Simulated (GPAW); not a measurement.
SiRu:

```xyz
2
Lattice="2.9161 0.0000 0.0000 0.0000 2.9161 0.0000 0.0000 0.0000 2.9161" Properties=species:S:1:pos:R:3 pbc="T T T"
Ru    0.0000    0.0000    0.0000
Si    1.4581    1.4581    1.4581
```

The cell comes from a database or a generator and needn't be the stable form of this composition.

```yaml
Program: GPAW 26.7.0
Task: relaxation of cell and atoms
Functional: PBE
Potentials_or_basis: GPAW PAW data sets (gpaw-data 1.2.1)
Cutoff: 600 eV
Basis: pw
k_mesh: 7 × 7 × 7
Occupations: fermi-dirac, width 0.05 eV
Spin: no spin polarisation
```

At the start: pressure 7.9 GPa; volume 12.40 Å³/atom.

How do energy, volume and symmetry change on relaxing?

Over 3 steps the energy falls by 9.3 meV/atom and the volume is 12.76 Å³/atom (+2.9 %); space group Pm-3m (No. 221, to 0.05 Å).

Step by step:
| step | energy change (eV) | largest force (eV/Å) | pressure (GPa) | volume (Å³) |
| --- | --- | --- | --- | --- |
| 1 | 0.0000 | 0.0000 | 7.90 | 24.80 |
| 2 | -0.0128 | 0.0000 | 4.25 | 25.13 |
| 3 | -0.0186 | 0.0000 | 0.13 | 25.52 |

Final structure:
```xyz
2
Lattice="2.9442 0.0000 0.0000 0.0000 2.9442 0.0000 0.0000 0.0000 2.9442" Properties=species:S:1:pos:R:3 pbc="T T T"
Ru    0.0000    0.0000    0.0000
Si    1.4721    1.4721    1.4721
```

Caveat: the real-space grid changes only in steps as the cell moves.

The PBE cell relaxation behind this (2 atoms in its input) took 25 s (wall time) on one thread of Arm Neoverse V1. The host was shared with other jobs.
